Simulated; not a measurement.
Crystal: GaAs.

```
As Ga
1.0
     2.67506    0.00000    0.00000
     0.00000    5.26948    0.00000
     0.00000    0.00000    2.82210
As Ga
1 1
Direct
  0.00000 0.00000 0.00061
  0.00000 0.50000 0.64939
```

Measurements of this composition are mostly on another form, of space group No. 216.

| Quantity | Value |
| --- | --- |
| Program | unnamed code |
| Task | relaxation of cell and atoms |
| Functional | HSE03 |
| Potentials or basis | built-in PAW |
| Cutoff | 420 eV (not typed: the program's choice for these potentials) |
| k mesh | 5 × 3 × 5 |
| Occupations | fermi-dirac, width 0.05 eV |
| Spin | no spin polarisation |

At the start: volume 19.89 Å³/atom.

Question: Where does the relaxation end?

Answer: It ends after 7 steps and the volume is 19.20 Å³/atom (-3.5 %); space group Pmm2 (No. 25, to 0.05 Å).

Step by step:
```csv
step,energy change (eV),largest force (eV/Å),volume (Å³)
1,0.0000,0.0544,39.78
2,-0.1823,0.0274,38.50
3,-0.1857,0.0065,38.14
4,-0.1861,0.0069,38.42
5,-0.1862,0.0037,38.42
6,-0.1862,0.0002,38.40
7,-0.1856,0.0003,38.40
```

Final structure:
```yaml
crystal:
  lattice:
    - [2.53198, 0.00000, 0.00000]
    - [0.00000, 5.10771, 0.00000]
    - [0.00000, 0.00000, 2.96945]
  atoms:
    - { symbol: As, position: [0.00000, 0.00000, 0.99055] }
    - { symbol: Ga, position: [0.00000, 0.50000, 0.65945] }
```

Caveat: the k mesh is coarse (spacing up to 0.47 Å⁻¹), so the values aren't converged, least of all with exact exchange; the plane-wave basis is chosen anew once the cell has moved, so the energies of steps on either side of that aren't comparable; the PAW data sets come from PBE, with cores solved anew for the run's functional, which leaves a small shift of forces and pressure.

Time and hardware: the HSE03 cell relaxation behind this (2 atoms in its input) took 77 s of wall time on one NVIDIA H100 GPU, with 2 threads of AMD EPYC 7R13 (Zen 3). The host was shared, so the time is rough. The program was a development build.
